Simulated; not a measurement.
**Se on an As site in GaAs**

Method: DFT LDA, scalar-relativistic, plane waves, PAW. Settings: 420 eV cutoff, 2×2×2 k-mesh, Gaussian smearing of 0.02 eV, collinear spin in charge 0 alone.

Host crystal, relaxed:

```cif
data_structure
_symmetry_space_group_name_H-M 'P 1'
_symmetry_Int_Tables_number 1
_cell_length_a 3.9622
_cell_length_b 3.9622
_cell_length_c 3.9622
_cell_angle_alpha 60.000
_cell_angle_beta 60.000
_cell_angle_gamma 60.000
_cell_volume 43.98
loop_
_atom_site_label
_atom_site_type_symbol
_atom_site_fract_x
_atom_site_fract_y
_atom_site_fract_z
_atom_site_occupancy
Ga1 Ga 0.00000 0.00000 0.00000 1
As1 As 0.75000 0.75000 0.75000 1
```

Supercell of 54 atoms, rows in host cell vectors: 0 3 0; 0 0 3; 3 0 0. Atoms relax at the host's cell from a start displaced at random by 0.06 Å near the defect, so other minima may exist. The cell is small, so energies carry finite-size errors of tenths of an eV. The host's Kohn–Sham gap is 0.49 eV.

Starting moments were lost in some runs.

Defect: Se on an As site, charge 0.

Command:

```bash
dft run input.yaml --threads 8 --pin off --max-ram 20480MiB --backend cpu --events-out ev --progress --plain --runs-dir out
```

The input:

```yaml
crystal:
  lattice:
    - [8.4050723565, 0.0, 8.4050723565]
    - [8.4050723565, 8.4050723565, 0.0]
    - [0.0, 8.4050723565, 8.4050723565]
  atoms:
    - { symbol: Ga, position: [0.0, 0.0, 0.0] }
    - { symbol: Ga, position: [0.0, 0.3333333333, 0.0] }
    - { symbol: Ga, position: [0.0, 0.6666666667, 0.0] }
    - { symbol: Ga, position: [0.3333333333, 0.0, 0.0] }
    - { symbol: Ga, position: [0.338319077, 0.331724021, -0.003255078], spin: 0.2 }
    - { symbol: Ga, position: [0.3333333333, 0.6666666667, 0.0] }
    - { symbol: Ga, position: [0.6666666667, 0.0, 0.0] }
    - { symbol: Ga, position: [0.6666666667, 0.3333333333, 0.0] }
    - { symbol: Ga, position: [0.6666666667, 0.6666666667, 0.0] }
    - { symbol: Ga, position: [0.0, 0.0, 0.3333333333] }
    - { symbol: Ga, position: [-0.0024329135, 0.3358028467, 0.3300055691], spin: 0.2 }
    - { symbol: Ga, position: [0.0, 0.6666666667, 0.3333333333] }
    - { symbol: Ga, position: [0.347403763, 0.0064301867, 0.3226355599], spin: 0.2 }
    - { symbol: Ga, position: [0.3190969307, 0.3354289555, 0.3366140563], spin: 0.2 }
    - { symbol: Ga, position: [0.3333333333, 0.6666666667, 0.3333333333] }
    - { symbol: Ga, position: [0.6666666667, 0.0, 0.3333333333] }
    - { symbol: Ga, position: [0.6666666667, 0.3333333333, 0.3333333333] }
    - { symbol: Ga, position: [0.6666666667, 0.6666666667, 0.3333333333] }
    - { symbol: Ga, position: [0.0, 0.0, 0.6666666667] }
    - { symbol: Ga, position: [0.0, 0.3333333333, 0.6666666667] }
    - { symbol: Ga, position: [0.0, 0.6666666667, 0.6666666667] }
    - { symbol: Ga, position: [0.3333333333, 0.0, 0.6666666667] }
    - { symbol: Ga, position: [0.3333333333, 0.3333333333, 0.6666666667] }
    - { symbol: Ga, position: [0.3333333333, 0.6666666667, 0.6666666667] }
    - { symbol: Ga, position: [0.6666666667, 0.0, 0.6666666667] }
    - { symbol: Ga, position: [0.6666666667, 0.3333333333, 0.6666666667] }
    - { symbol: Ga, position: [0.6666666667, 0.6666666667, 0.6666666667] }
    - { symbol: Se, position: [0.2630402731, 0.2447832607, 0.2465422003], spin: 0.2 }
    - { symbol: As, position: [0.25, 0.5833333333, 0.25] }
    - { symbol: As, position: [0.25, 0.9166666667, 0.25] }
    - { symbol: As, position: [0.5833333333, 0.25, 0.25] }
    - { symbol: As, position: [0.5833333333, 0.5833333333, 0.25] }
    - { symbol: As, position: [0.5833333333, 0.9166666667, 0.25] }
    - { symbol: As, position: [0.9166666667, 0.25, 0.25] }
    - { symbol: As, position: [0.9166666667, 0.5833333333, 0.25] }
    - { symbol: As, position: [0.9166666667, 0.9166666667, 0.25] }
    - { symbol: As, position: [0.25, 0.25, 0.5833333333] }
    - { symbol: As, position: [0.25, 0.5833333333, 0.5833333333] }
    - { symbol: As, position: [0.25, 0.9166666667, 0.5833333333] }
    - { symbol: As, position: [0.5833333333, 0.25, 0.5833333333] }
    - { symbol: As, position: [0.5833333333, 0.5833333333, 0.5833333333] }
    - { symbol: As, position: [0.5833333333, 0.9166666667, 0.5833333333] }
    - { symbol: As, position: [0.9166666667, 0.25, 0.5833333333] }
    - { symbol: As, position: [0.9166666667, 0.5833333333, 0.5833333333] }
    - { symbol: As, position: [0.9166666667, 0.9166666667, 0.5833333333] }
    - { symbol: As, position: [0.25, 0.25, 0.9166666667] }
    - { symbol: As, position: [0.25, 0.5833333333, 0.9166666667] }
    - { symbol: As, position: [0.25, 0.9166666667, 0.9166666667] }
    - { symbol: As, position: [0.5833333333, 0.25, 0.9166666667] }
    - { symbol: As, position: [0.5833333333, 0.5833333333, 0.9166666667] }
    - { symbol: As, position: [0.5833333333, 0.9166666667, 0.9166666667] }
    - { symbol: As, position: [0.9166666667, 0.25, 0.9166666667] }
    - { symbol: As, position: [0.9166666667, 0.5833333333, 0.9166666667] }
    - { symbol: As, position: [0.9166666667, 0.9166666667, 0.9166666667] }
  host:
    lattice:
      - [0.0, 2.8016907855, 2.8016907855]
      - [2.8016907855, 0.0, 2.8016907855]
      - [2.8016907855, 2.8016907855, 0.0]
    atoms:
      - { symbol: Ga, position: [0.0, 0.0, 0.0] }
      - { symbol: As, position: [0.75, 0.75, 0.75] }
basis:
  ecutwfc: 420
  xc_grid: 2
kpoints:
  mp_grid: { grid: [2, 2, 2], shift: [0.0, 0.0, 0.0] }
hamiltonian:
  xc: lda
scf:
  occupations: { method: gaussian, width: 0.02 }
output:
  forces: true
  stress: false
  eigenvalues: true
  populations: true
  charged_corrections:
    defect_position: [0.25, 0.25, 0.25]
    epsilon: [[15.8256, 0.0, 0.0], [0.0, 15.8256, 0.0], [0.0, 0.0, 15.8256]]
magnetization:
  spin_polarized: true
relax:
  adjacent_minimum: "off"
  f_tol: 0.025
  max_steps: 45
```

From the output:

```
Warning: RAYON_NUM_THREADS=8 ignored (pool sized by the plan → 8); use --threads N
Crystal: 54 atoms, lattice volume = 1187.557 Å³
Basis set: ecut = 420 eV, 23289 PW (Γ), exchange–correlation on 160×160×160 points (8 copies of the dense FFT grid, shifted against one another)
Bands: 455, of which v1, the nominal top of the filled ones, is band 379 counted from 1 (378 counted from 0)
Symmetry: 1 space group operations
Space group: P1 (ITA 1), of the structure as read, at distance tolerance 1.1e-4 Å
k-points: 8
relax step   1: F+E_penalty+E_count = -229603.11106783 eV  Δ(F+E_penalty+E_count) = +0.000e0 eV  max|allowed force component| = 2.363e0 eV/Å  Δτ_max = 0.0000 Å
relax step   2: F+E_penalty+E_count = -229603.67224098 eV  Δ(F+E_penalty+E_count) = -5.612e-1 eV  max|allowed force component| = 5.816e-1 eV/Å  Δτ_max = 0.1432 Å
relax step   3: F+E_penalty+E_count = -229603.73744758 eV  Δ(F+E_penalty+E_count) = -6.521e-2 eV  max|allowed force component| = 1.174e-2 eV/Å  Δτ_max = 0.0787 Å
relax step   4: F+E_penalty+E_count = -229603.73745940 eV  Δ(F+E_penalty+E_count) = -1.182e-5 eV  max|allowed force component| = 1.158e-2 eV/Å  Δτ_max = 0.0000 Å
SCF converged after 6 iterations
Free energy (F): -229603.737459 eV
E sigma→0 (E₀):  -229603.734235 eV
Fermi energy:    9.111192 eV
```

The relaxation gained 0.63 eV in 4 steps. It took 18 min on 8 threads of Intel(R) Xeon(R) Processor @ 2.50GHz (Skylake/Cascade Lake) (shared host), peak memory 15 GiB.